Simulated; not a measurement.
# MnPt3 (Cmmm): notebook

The runs below take MnPt3 through relaxation of the atoms, with PBE.

Program: an electronic-structure code. These are calculated values, not measurements. Logs are shortened: lines on timing, memory, paths and dates and some standing lists are left out, and cuts for length are marked.

**1. The crystal as given**

It takes space group Cmmm (No. 65, orthorhombic). Conventional cell: a = 5.405 Å, b = 5.626 Å, c = 3.900 Å, α = 90.00°, β = 90.00°, γ = 90.00°. Around Pt (site symmetry mmm) lie 4 Mn at 2.70 to 2.81 Å and 8 Pt at 2.76 Å. Pt (site symmetry 2/m) has 8 Pt at 2.70 to 2.81 Å and 4 Mn at 2.76 Å as nearest neighbours. Mn (site symmetry mmm) has 12 Pt at 2.70 to 2.81 Å as nearest neighbours.

**2. Relaxation of the atoms, PBE, collinear spin, ferromagnetic start, 14.82 Å³/atom**

Input file input.yaml:

```yaml
crystal:
  lattice:
    - [3.9, -0.078, 0.0]
    - [-0.078, 3.9, 0.0]
    - [0.0, 0.0, 3.9]
  atoms:
    - { symbol: Pt, position: [0.5, 0.5, 0.0] }
    - { symbol: Pt, position: [0.5, 0.0, 0.5] }
    - { symbol: Pt, position: [0.0, 0.5, 0.5] }
    - { symbol: Mn, position: [0.0, 0.0, 0.0], spin: 4.0 }
hamiltonian:
  xc: pbe
  pseudopotentials: { kind: paw }
magnetization:
  spin_polarized: true
kpoints:
  mp_grid: { grid: [6, 6, 6] }
scf:
  occupations: { method: fermi_dirac, width: 0.05 }
output:
  forces: true
  stress: true
  eigenvalues: true
relax:
  f_tol: 0.01
  max_steps: 40
```

Potentials or basis: built-in PAW.

Started as:

```
> dft run input.yaml --threads 2 --pin off --max-ram 5632MiB --backend cpu --events-out ev --progress --plain --runs-dir out
```

Standard output:

```text
Warning: output.stress: scf.convergence.dr2_threshold = 1e-7 eV (the SCF's general default) is looser than the 4e-10 eV advised for a printed stress (1e-10 eV for each atom of the cell: 4). What an SCF threshold leaves in a stress goes as its square root, and in the free energy as the threshold itself, and one threshold admits the most on a small cell: of the crystals measured, under no hybrid functional and no lock of the moments, on runs that ended without the residual-converged pass, on stresses that held no estimate of that error, the worst erred by over 100 MPa in a component at 1e-7 eV an atom and by under 5 at 1e-10. Every solve of this run answers to scf.convergence.dr2_threshold, and the tensor of one is reported: a single SCF on the reported geometry and on this run's grids (its basis.xc_grid and basis.ecutrho_ratio typed), with scf.convergence.dr2_threshold at 4e-10 eV or tighter, prints it and tightens no other solve. Else set scf.convergence.dr2_threshold to 4e-10 eV or tighter. The threshold is an SCF's pass mark: one that does not reach it within its budget of iterations ends unconverged, or closes short of it on a stop that the run arms, and scf.convergence.dr2_threshold's page says what that costs each kind of run
Warning: RAYON_NUM_THREADS=2 ignored (pool sized by the plan → 2); use --threads N
Engine: dft, aarch64-unknown-linux-gnu
Pseudopotentials: kind: paw
Pseudopotential: Pt, paw, valence charge 18, recommended cutoff 420 eV (normal), Pt.paw
Pseudopotential: Mn, paw, valence charge 15, recommended cutoff 420 eV (normal), Mn.paw
Functional definition: PBE
  parameter kappa = 0.804
  parameter beta = 0.06672455060314922
  exchange = pbe_x(kappa = kappa, mu = beta*pi^2/3)
  correlation = pbe_c(beta = beta)
Crystal: 4 atoms, lattice volume = 59.295 Å³
Basis set: ecut = 420 eV, 1189 PW (Γ), exchange–correlation on 54×54×54 points (8 copies of the dense FFT grid, shifted against one another)
Bands: 44, of which v1, the nominal top of the filled ones, is band 35 counted from 1 (34 counted from 0)
Symmetry: 8 space group operations
Space group: Cmmm (ITA 65), of the structure as read, at distance tolerance 3.9e-5 Å
Magnetic group: BNS 65.481 (UNI 579), of the structure as read, at distance tolerance 3.9e-5 Å
k-points: 52 of 216
Non-local potential: Pt, projectors of the file, l = 0: 3, l = 1: 2, l = 2: 2, l = 3: 1
Non-local potential: Mn, projectors of the file, l = 0: 3, l = 1: 2, l = 2: 3, l = 3: 1
PAW form: soft (Blöchl's): semilocal exchange-correlation on the pseudo side does not see the compensation charge
PAW one-centre angular grid: Pt, 590 points (default); XC on 64 Gauss nodes
PAW one-centre angular grid: Mn, 590 points (default); XC on 64 Gauss nodes
Initial density: superposition of atomic densities (chi_scale 0.1, normalization cell, long waves kept (reshape's long-wave potential 0.00 eV rms))
Starting moments: Σ|m| = 4 μB on 1 of 4 sites
Initial wavefunctions: pseudopotential atomic-orbital guess
Functional: x = pbe(κ = 0.804, μ = 0.2195149727645171), c = pbe(β = 0.06672455060314922)
SCF iter   1: F=—  HF=-41472.026020 eV  |F-HF|=—  |Δ(HF+E_count)|=         —  Δρ=9.75e-2 (↑8.87e-2 ↓9.75e-2)  dr2=2.90e1  dr2_m=1.20e-1  M=4.260 μB ∫|m|=4.316 μB  β_m=0.30  ethr=3.10e-3  ⟨swp⟩=5.9  Hψ=14722  notcnv=0  defer=39
Mixer restart at iter 1: flushing history
preconditioner: auto → Kerker (q_TF=auto, 2.798 Å⁻¹)  [metal: Δε(μ)=0.058 eV  Ē_g=8.265 eV  σ=0.050 eV  W_gap=0.28  n_scr=22 (ndim 8)  ℏωp=29.3 eV  f_vac=0.000  D(μ)=2.40/eV (n_scr^D=18)]
spin=Collinear: Kerker preconditioning applied to the charge; magnetization (m = ρ↑ − ρ↓) channel mixes plain (no charge-response kernel on spin).
SCF iter   2: F=—  HF=-41470.531480 eV  |F-HF|=—  |Δ(HF+E_count)|=    1.49e0  Δρ=5.29e-2 (↑4.10e-2 ↓5.29e-2)  dr2=8.56e0  dr2_m=3.01e-2  M=4.172 μB ∫|m|=4.295 μB  β_m=0.43  ethr=3.10e-3  ⟨swp⟩=2.9  Hψ=8818  notcnv=0  defer=187
SCF iter   3: F=—  HF=-41469.250087 eV  |F-HF|=—  |Δ(HF+E_count)|=    1.28e0  Δρ=1.29e-2 (↑1.11e-2 ↓1.29e-2)  dr2=6.37e-1  dr2_m=3.27e-3  M=4.127 μB ∫|m|=4.315 μB  β_m=0.51  ethr=3.10e-3  ⟨swp⟩=2.4  Hψ=7894  notcnv=0  defer=195
SCF iter   4: F=—  HF=-41469.136298 eV  |F-HF|=—  |Δ(HF+E_count)|=   1.14e-1  Δρ=7.77e-3 (↑7.77e-3 ↓7.66e-3)  dr2=9.11e-2  dr2_m=8.35e-4  M=4.149 μB ∫|m|=4.355 μB  β_m=0.75  ethr=9.22e-4  ⟨swp⟩=2.1  Hψ=6156  notcnv=0  defer=246
SCF iter   5: F=—  HF=-41469.191442 eV  |F-HF|=—  |Δ(HF+E_count)|=         —  Δρ=5.28e-3 (↑1.08e-3 ↓5.28e-3)  dr2=1.75e-2  dr2_m=3.64e-3  M=4.190 μB ∫|m|=4.404 μB  β_m=0.75  ethr=1.32e-4  ⟨swp⟩=2.0  Hψ=7717  notcnv=0  defer=247
Mixer restart at iter 5: flushing history
SCF iter   6: F=—  HF=-41469.196918 eV  |F-HF|=—  |Δ(HF+E_count)|=   5.48e-3  Δρ=2.98e-3 (↑2.98e-3 ↓1.81e-3)  dr2=1.23e-3  dr2_m=2.73e-3  M=4.201 μB ∫|m|=4.419 μB  β_m=0.88  ethr=2.54e-5  ⟨swp⟩=2.0  Hψ=7950  notcnv=0  defer=247
SCF iter   7: F=—  HF=-41469.195853 eV  |F-HF|=—  |Δ(HF+E_count)|=   1.07e-3  Δρ=1.21e-3 (↑1.21e-3 ↓9.93e-4)  dr2=2.91e-3  dr2_m=2.86e-5  M=4.191 μB ∫|m|=4.410 μB  β_m=0.80  ethr=1.78e-6  ⟨swp⟩=2.0  Hψ=8547  notcnv=0  defer=250
SCF iter   8: F=—  HF=-41469.195366 eV  |F-HF|=—  |Δ(HF+E_count)|=   4.87e-4  Δρ=4.04e-4 (↑4.04e-4 ↓2.52e-4)  dr2=1.58e-4  dr2_m=4.72e-6  M=4.195 μB ∫|m|=4.414 μB  β_m=0.90  ethr=1.78e-6  ⟨swp⟩=2.0  Hψ=8526  notcnv=0  defer=249
SCF iter   9: F=—  HF=-41469.195424 eV  |F-HF|=—  |Δ(HF+E_count)|=   5.88e-5  Δρ=1.51e-4 (↑1.51e-4 ↓6.80e-5)  dr2=2.91e-5  dr2_m=1.30e-6  M=4.193 μB ∫|m|=4.413 μB  β_m=0.95  ethr=2.28e-7  ⟨swp⟩=1.6  Hψ=5695  notcnv=0  defer=249
SCF iter  10: F=—  HF=-41469.195424 eV  |F-HF|=—  |Δ(HF+E_count)|=   6.36e-7  Δρ=4.05e-5 (↑4.05e-5 ↓3.44e-5)  dr2=2.97e-6  dr2_m=1.31e-7  M=4.192 μB ∫|m|=4.411 μB  β_m=0.98  ethr=4.22e-8  ⟨swp⟩=2.0  Hψ=6352  notcnv=0  defer=249
SCF iter  11: F=—  HF=-41469.195424 eV  |F-HF|=—  |Δ(HF+E_count)|=   1.50e-8  Δρ=2.41e-5 (↑2.41e-5 ↓1.92e-5)  dr2=1.25e-6  dr2_m=3.83e-8  M=4.192 μB ∫|m|=4.411 μB  β_m=0.79  ethr=4.31e-9  ⟨swp⟩=2.2  Hψ=6038  notcnv=0  defer=249
SCF iter  12: F=—  HF=-41469.195424 eV  |F-HF|=—  |Δ(HF+E_count)|=   1.67e-7  Δρ=4.75e-6 (↑4.75e-6 ↓3.78e-6)  dr2=5.23e-9  dr2_m=8.38e-9  M=4.191 μB ∫|m|=4.411 μB  β_m=0.90  ethr=1.80e-9  ⟨swp⟩=1.9  Hψ=5437  notcnv=0  defer=249
SCF iter  13: F=-41469.195424 eV  HF=-41469.195424 eV  |F-HF|=6.55e-11  |Δ(HF+E_count)|=   1.06e-8  Δρ=1.95e-6 (↑1.68e-6 ↓1.95e-6)  dr2=8.08e-10  dr2_m=1.64e-9  M=4.191 μB ∫|m|=4.411 μB  ethr=7.58e-12  ⟨swp⟩=7.3  Hψ=16690  notcnv=0
SCF 1 converged in 13 iterations: F = -41469.195424 eV  dr2 = 8.08e-10
relax step   1: F+E_penalty+E_count = -41469.19542355 eV  Δ(F+E_penalty+E_count) = +0.000e0 eV  max|allowed force component| = 1.515e-28 eV/Å  Δτ_max = 0.0000 Å  (13 SCF iters, accepted)
SCF converged after 13 iterations
Magnetization: 4.1913 μB (36.5957 up, 32.4043 down)
Absolute magnetization: 4.4130 μB (∫|ρ↑−ρ↓|, with the PAW one-centre terms)
Spin contamination: 0.2481 ħ² per cell (⟨S²⟩ above its minimum at these occupations)
Per-site moments (μB) at R_I (Å): [(0.13969085531869807, 1.1148068735491812), (0.1375796663607217, 1.114806873549181), (0.13757966636072116, 1.114806873549181), (3.745261548392444, 1.1148068735491812)]
Free energy (F): -41469.195424 eV
Harris-Foulkes:  -41469.195424 eV  (|F-HF|=6.55e-11)
Internal energy: -41469.162216 eV  (E = F + TS)
E sigma→0 (E₀):  -41469.178820 eV
Entropy (-TS):   -0.033207 eV (-8.302 meV/atom)
Fermi energy:    21.502080 eV
--- Per-component energies (eV) ---
  E_band       = -627.919922
  E_kinetic    = 2216.536607
  E_local      = -6261.874433  (includes V_loc(G=0)·N_el)
  E_nonlocal   = 845.385537
  E_hartree    = 2398.180993
  E_xc         = -899.687429
  E_vxc        = -1054.895540  (∫ρ·V_xc dr)
  E_paw        = -29665.464127  (= ΣΔE_a)
  E_vpaw       = -1169.432554  (= ΣTr[D̂ρ^β])
  E_aug_tail   = 0.000572  (compensation charges beyond the density's cutoff)
  E_ewald      = -10102.239937
  E_smearing   = -0.033207  (= −TS)
  E_closure    = -0.000000  (closes the sum)
  Σ components = -41469.195424   (vs F -41469.195424, Δ=0.00e0)
--- Forces (eV/Å), atoms counted from 1 ---
  atom   1  Pt    -0.00000000     0.00000000     0.00000000
  atom   2  Pt    -0.00000000     0.00000000     0.00000000
  atom   3  Pt    -0.00000000     0.00000000    -0.00000000
  atom   4  Mn    -0.00000000     0.00000000    -0.00000000
  max |Σ_I F_I| component: 2.02e-28 eV/Å
--- Stress (GPa, compression-positive) ---
        5.919340       4.907857      -0.000000
        4.907857       5.919340      -0.000000
       -0.000000      -0.000000       4.788364
  P = ⅓ Tr σ = 5.5423 GPa (55.423 kbar)
--- Band table (eV; the first three rows and the last of 104) ---
  k-point 0 ↑: bands = ["-77.0049", "-76.9698", "-76.9667", "-59.5775", "-31.4509", "-31.4094", "-31.3830", "-31.1751", "-31.1677", "-31.1636", "-31.0708", "-31.0704", "-31.0640", "-28.3211", "-28.3155", "-28.3059", "11.7033", "14.4906", "15.0887", "15.1060", "15.2780", "15.3139", "15.3469", "17.9098", "18.0805", "18.3428", "19.8670", "19.8704", "21.0123", "21.0710", "21.2380", "21.2725", "21.3136", "21.5534", "22.0470", "22.0599", "22.0999", "23.2300", "23.2323", "23.2560", "29.8709", "29.9082", "31.6086", "32.0216"]
  k-point 1 ↑: bands = ["-77.0027", "-76.9720", "-76.9667", "-59.5775", "-31.4406", "-31.3877", "-31.3682", "-31.1748", "-31.1724", "-31.1686", "-31.0935", "-31.0766", "-31.0744", "-28.3219", "-28.3174", "-28.3065", "12.0607", "14.7148", "15.1902", "15.3860", "15.4473", "15.4876", "15.5602", "17.8841", "18.0605", "18.4837", "19.6620", "19.9402", "20.2673", "20.2778", "20.7164", "20.9160", "21.2596", "21.2713", "21.2924", "21.3064", "21.7660", "22.0740", "24.8322", "24.8366", "29.7109", "29.9791", "32.3846", "32.4970"]
  k-point 2 ↑: bands = ["-76.9969", "-76.9778", "-76.9666", "-59.5775", "-31.4181", "-31.3300", "-31.3285", "-31.2010", "-31.1744", "-31.1703", "-31.1556", "-31.0970", "-31.0860", "-28.3234", "-28.3212", "-28.3079", "13.0423", "15.1205", "15.4416", "15.7917", "16.0934", "16.0989", "16.1892", "17.4117", "18.3705", "18.5598", "18.8522", "19.0151", "19.1017", "19.5660", "20.0235", "20.0949", "20.2433", "20.3015", "20.4840", "20.9108", "21.2462", "22.0550", "27.0541", "27.0749", "29.3153", "29.3316", "31.2585", "31.3024"]
  k-point 51 ↓: bands = ["-76.8881", "-76.8871", "-76.8808", "-55.4722", "-31.4486", "-31.2374", "-31.2269", "-31.2204", "-31.0035", "-31.0019", "-30.9487", "-30.9308", "-30.9218", "-24.3099", "-24.2952", "-24.2753", "14.7114", "14.8263", "14.9385", "14.9884", "17.4856", "17.6912", "17.9267", "18.4826", "18.6791", "18.9323", "19.4709", "19.4922", "20.9363", "20.9645", "21.3010", "21.3152", "21.5728", "21.7282", "21.8754", "23.2996", "23.4098", "23.5210", "23.7993", "23.8025", "27.1731", "27.4080", "27.7148", "29.8609"]
--- Relaxed structure (1 steps of the walk, 1 accepted, 0 SCFs on fresh bases) ---
  F+E_penalty+E_count = -41469.19542355 eV   max|allowed force component| = 1.515e-28 eV/Å
  atoms:
    - { symbol: Pt, position: [0.5, 0.5, 0.0] }
    - { symbol: Pt, position: [0.49999999999999994, 1.734723475976807e-18, 0.5] }
    - { symbol: Pt, position: [1.734723475976807e-18, 0.49999999999999994, 0.5] }
    - { symbol: Mn, position: [0.0, 0.0, 0.0] }
```

It took 14 s on 2 threads of Arm Neoverse V2, shared host; peak memory 0.46 GiB.

What came out:

| Property | Result |
| --- | --- |
| Free energy | -41469.1954 eV |
| Pressure after relaxing | 5.5 GPa |
| Band gap on the k mesh | none (metal or under the smearing width) |
| Net moment | 4.19 μB per cell |
| Absolute moment | 4.41 μB per cell |
| Site moments | Pt +0.14; Mn +3.75 μB |

Caveat: the relaxation stopped at its first step, so nothing moved; the thresholds are loose for stress.

**3. Relaxation of the atoms, PBE, collinear spin, ferromagnetic start, 14.83 Å³/atom**

input.yaml, as its differences from that of step 2:

```diff
@@ -2,4 +2,4 @@
   lattice:
-    - [3.9, -0.078, 0.0]
-    - [-0.078, 3.9, 0.0]
+    - [3.9, -0.039, 0.0]
+    - [-0.039, 3.9, 0.0]
     - [0.0, 0.0, 3.9]
```

Potentials or basis: built-in PAW.

Started as:

```
> dft run input.yaml --threads 2 --pin off --max-ram 5632MiB --backend cpu --events-out ev --progress --plain --runs-dir out
```

Wall time 14 s (2 threads of Arm Neoverse V2, shared host); peak memory 0.46 GiB.

The run converged. Its results:

| Property | Result |
| --- | --- |
| Free energy | -41469.2234 eV |
| Pressure after relaxing | 5.2 GPa |
| Band gap on the k mesh | none (metal or under the smearing width) |
| Net moment | 4.18 μB per cell |
| Absolute moment | 4.40 μB per cell |
| Site moments | Pt +0.13; Mn +3.75 μB |

Caveat: the relaxation stopped at its first step, so nothing moved; the thresholds are loose for stress.
